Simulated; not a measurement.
Runs of the program on TiH. It takes space group P4_2/mmc (No. 131, tetragonal). Conventional cell: a = 2.947 Å, b = 2.947 Å, c = 4.568 Å, α = 90.00°, β = 90.00°, γ = 90.00°. Ti (site symmetry mmm) has 4 H at 1.86 Å as nearest neighbours. H (site symmetry -4m2) is surrounded by 4 Ti at 1.86 Å. The cell comes from a database or a generator and needn't be the stable form of this composition.

| share of exact exchange | gap on the mesh (eV) | pressure (GPa) |
| --- | --- | --- |
| 0.2 | - | (a) |
| 0.3 | none | -3.2 |
| 0.05 | none | 0.2 |
| 0.25 | none | -2.6 |
| 0.4 | none | -4.4 |
| 0.1 | - | (c) |
| 0.15 | - | (b) |
| 0.5 | none | -5.5 |

Alike in all rows: task single point; level HSE06 form with a typed share of exact exchange; potentials or basis built-in PAW; no spin polarisation; cell as given; k mesh 5 × 5 × 3; cutoff (eV) 420; smearing fermi-dirac 0.05 eV; the mesh is coarse, so values aren't converged.

**Question.** Fill in the values left out.

**Answer.** (a) -1.9; (b) -1.2; (c) -0.5.

Caveats: all runs use coarse meshes; the PAW data sets come from PBE, with cores solved anew for the run's functional, which leaves a small shift of forces and pressure; the thresholds are loose for stress.

A gap of «none» marks a metal or a gap under the smearing width.

Cost: 8 timed runs behind this (inputs of 4 atoms) needed 8.2 to 14 s of wall time each (median 11 s), on 2 threads of Arm Neoverse V1 or Intel Xeon 6975P-C (Granite Rapids). Launch command: `dft run input.yaml --threads 2 --pin off --max-ram 5632MiB --backend cpu --events-out ev --progress --plain --runs-dir out`. The hosts were shared, and the program was a development build.
